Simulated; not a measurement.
## Fe4N: what changed settings do

The reference input for the program (plane-wave DFT with PAW):

```yaml
crystal:
  lattice:
    - [3.673673, 0.0, 0.0]
    - [0.0, 3.673673, 0.0]
    - [0.0, 0.0, 3.673673]
  atoms:
    - { symbol: Fe, position: [0.0, 0.5, 0.5], spin: 4.0 }
    - { symbol: Fe, position: [0.5, 0.5, 0.0], spin: 4.0 }
    - { symbol: Fe, position: [0.5, 0.0, 0.5], spin: 4.0 }
    - { symbol: Fe, position: [0.0, 0.0, 0.0], spin: 4.0 }
    - { symbol: "N", position: [0.5, 0.5, 0.5] }
basis:
  ecutwfc: 420
kpoints:
  mp_grid: { grid: [4, 4, 4] }
hamiltonian:
  xc: pbe
scf:
  occupations: { method: gaussian, width: 0.1 }
  lower_state_search: "off"
output:
  forces: true
  stress: true
  eigenvalues: true
  populations: true
magnetization:
  spin_polarized: true
```

Command:

```bash
dft run input.yaml --threads 1 --pin off --max-ram 2048MiB --backend cpu --events-out ev --progress --plain --runs-dir out
```

The run converges in 21 SCF iterations on 10 irreducible k-points: pressure 12.69 GPa, no gap, cell moment 7.45 μB. It ran for 12 s on 1 thread of Arm Neoverse N1, on a shared host, peak memory 0.31 GiB.

These settings were drawn at random to show what each does; none of the numbers is a converged property of the crystal. Each trial's input is given as a difference from the reference's; energies are extrapolated to zero smearing where there is one, and pressure is positive in compression.

**Question.** Trial 1 (origin moved):

```diff
 crystal:
   atoms:
-    - { symbol: Fe, position: [0.0, 0.5, 0.5], spin: 4.0 }
-    - { symbol: Fe, position: [0.5, 0.5, 0.0], spin: 4.0 }
-    - { symbol: Fe, position: [0.5, 0.0, 0.5], spin: 4.0 }
-    - { symbol: Fe, position: [0.0, 0.0, 0.0], spin: 4.0 }
-    - { symbol: "N", position: [0.5, 0.5, 0.5] }
+    - { symbol: Fe, position: [0.053, 1.497, 0.721], spin: 4.0 }
+    - { symbol: Fe, position: [0.553, 1.497, 0.221], spin: 4.0 }
+    - { symbol: Fe, position: [0.553, 0.997, 0.721], spin: 4.0 }
+    - { symbol: Fe, position: [0.053, 0.997, 0.221], spin: 4.0 }
+    - { symbol: "N", position: [0.553, 1.497, 0.721] }
+  symmetry: { detect: true }
 basis:
-  ecutwfc: 420
+  ecutwfc: 500
 kpoints:
-  mp_grid: { grid: [4, 4, 4] }
+  mp_grid: { grid: [1, 1, 1] }
 hamiltonian:
-  xc: pbe
+  xc: r2scan
 scf:
-  lower_state_search: "off"
+  self_checks: high
```

How does this run end?

**Answer.** The run converges in 17 SCF iterations on 1 irreducible k-point: pressure 30.15 GPa, gap on the sampled k-points 2.06 eV (the reference is a metal, so it comes from the sampling or the changed settings), cell moment 11.00 μB. It took 17 s. It warns that the state wasn't tested for a lower one.

**Question.** Trial 2:

```diff
 crystal:
   atoms:
-    - { symbol: Fe, position: [0.0, 0.5, 0.5], spin: 4.0 }
-    - { symbol: Fe, position: [0.5, 0.5, 0.0], spin: 4.0 }
-    - { symbol: Fe, position: [0.5, 0.0, 0.5], spin: 4.0 }
-    - { symbol: Fe, position: [0.0, 0.0, 0.0], spin: 4.0 }
+    - { symbol: Fe, position: [0.0, 0.5, 0.5], spin: -2.0 }
+    - { symbol: Fe, position: [0.5, 0.5, 0.0], spin: -2.0 }
+    - { symbol: Fe, position: [0.5, 0.0, 0.5], spin: -2.0 }
+    - { symbol: Fe, position: [0.0, 0.0, 0.0], spin: 2.0 }
 basis:
-  ecutwfc: 420
+  ecutwfc: 60
 kpoints:
-  mp_grid: { grid: [4, 4, 4] }
+  mp_grid: { grid: [2, 3, 3], shift: [0.25, 0.25, 0.25] }
 hamiltonian:
-  xc: pbe
+  xc: pw92
 scf:
+  max_iter: 63
```

What happens?

**Answer.** The run converges in 14 SCF iterations on 12 irreducible k-points: pressure -9184 GPa (unreliable at so low a cutoff), no gap, cell moment 0.00 μB. It took 2 s. It warns that the cutoff lies under the recommended one, 420 eV for these potentials; that the starting moments were lost; that the mesh lowers the symmetry.

**Question.** Trial 3:

```diff
 basis:
+  ecutrho_ratio: 2
 scf:
+  eigensolver: { mixed_precision: false }
+  max_iter: 40
```

How does this run end?

**Answer.** The run converges in 21 SCF iterations on 10 irreducible k-points: energy 0.75 meV per atom below the reference, pressure 12.86 GPa, no gap, cell moment 7.45 μB. It took 15 s. It warns that the density cutoff lies under the recommended one.

**Question.** Trial 4:

```diff
 hamiltonian:
-  xc: pbe
+  xc: blyp
+  hubbard: { sites: [{ species: Fe, l: d, u_eff: 0.75 }] }
 scf:
+  n_extra_bands: 2
```

How does this run end?

**Answer.** The program refuses the input:

```text
Error: inconsistent input (scf.n_extra_bands): n_bands = 37 cannot host the net starting moment |Σ_I m_I| = 16.0000 μB: with N_el = 69 the majority spin channel must hold (N_el + |M|)/2 = 42.5000 electrons at no more than one per band — at least 43 bands (37 bands cap the reachable moment at 2·n_bands − N_el = 5.0000 μB) …
```

Next try, with these keys changed back:

```diff
 scf:
-  n_extra_bands: 2
```

The run converges in 14 SCF iterations on 10 irreducible k-points: pressure 35.90 GPa, no gap, cell moment 9.85 μB. It took 12 s. It warns that the count of filled bands differs between k-points. Under a U the state reached may not be the lowest.

**Question.** Trial 5:

```diff
 basis:
-  ecutwfc: 420
+  ecutwfc: "17 Ha"
```

What happens?

**Answer.** The run converges in 21 SCF iterations on 10 irreducible k-points: energy 1.89 meV per atom below the reference, pressure 12.66 GPa, no gap, cell moment 7.45 μB. It took 14 s.

**Question.** Trial 6:

```diff
 scf:
-  occupations: { method: gaussian, width: 0.1 }
+  occupations: { method: fermi_dirac, width: "300 K" }
```

How does this run end?

**Answer.** The run converges in 20 SCF iterations on 10 irreducible k-points: energy 0.18 meV per atom below the reference, pressure 12.49 GPa, no gap, cell moment 7.41 μB. It took 12 s.